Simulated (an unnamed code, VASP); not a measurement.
# AlH3: VASP beside the unnamed code

```
Al H
1.0
     2.24512    1.29622    3.94769
    -2.24512    1.29622    3.94769
     0.00000   -2.59244    3.94769
Al H
2 6
Cartesian
  0.0000 0.0000 0.0000
  0.0000 0.0000 5.9215
  1.4042 -0.1604 6.9085
  -0.8410 -1.1359 6.9085
  0.5632 -1.2962 4.9346
  0.8410 1.1359 4.9346
  -1.4042 0.1604 4.9346
  -0.5632 1.2962 6.9085
```

Alike in both runs: functional PBE; k mesh 6 × 6 × 6; occupations gaussian, width 0.02 eV; no spin polarisation.

The unnamed code relaxed the structure, and its values are those at the end. VASP's run is a single point on that final structure, the one shown.

```csv
,VASP,unnamed code
version,VASP 6.6.1,unnamed code
potentials or method,"VASP PAW PBE potentials, release 64 (Al, H)","scalar-relativistic, plane waves, PAW"
plane-wave cutoff (eV),520,420
valence electrons in the cell,12,12
```

|  | VASP | unnamed code | unnamed code less VASP |
| --- | --- | --- | --- |
| gap on the k mesh at the Fermi level (eV) | 2.14 | 2.15 | +0.015 |
| least direct gap on the mesh (eV) | 2.22 | 2.24 | +0.015 |
| pressure (GPa) | -0.2 | 0.0 | +0.21 |

A k mesh can miss the band edges.

How long it took:

- unnamed code: 12 s of wall time on 1 thread of an Arm Neoverse V2, started by `dft run input.yaml --threads 1 --pin off --max-ram 2560MiB --backend cpu --events-out ev --progress --plain --runs-dir out`.

Each time is that of a single run on a shared host, so it is rough. The unnamed code's time covers its whole relaxation, of 8 steps. The unnamed code was a development build. These times show the scale of the cost.
